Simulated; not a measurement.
The system is As.

```
As
1.0
     1.88080    1.08588    3.51406
    -1.88080    1.08588    3.51406
     0.00000   -2.17176    3.51406
As
2
Direct
  0.22600 0.22600 0.22600
  0.77400 0.77400 0.77400
```

Base run:

```yaml
Program: an electronic-structure code
Functional: PBEsol
Potentials_or_basis: all-electron LAPW, scalar-relativistic
Cutoff: 291 eV (chosen from the basis error)
Basis_error_allowed: 0.001 eV/atom
k_mesh: 9 × 9 × 9
Occupations: fermi-dirac, width 0.05 eV
Spin: no spin polarisation
```

Its results: pressure 0.3 GPa; largest force 0.368 eV/Å.

After a change of settings the same cell gave: pressure -1.3 GPa; largest force 0.261 eV/Å. Which change was it?
A. functional from PBEsol to LDA
B. functional from PBEsol to r2SCAN
C. functional from PBEsol to PBE

A.

LDA binds more tightly than PBEsol, so the same cell stands under less pressure.

Cost: 4 timed runs behind this (inputs of 2 atoms) needed 25 to 30 s of wall time each, on one thread of Arm Neoverse V1 or Intel Xeon Platinum 8375C (Ice Lake). The hosts were shared, so the times are rough. The program was a development build.
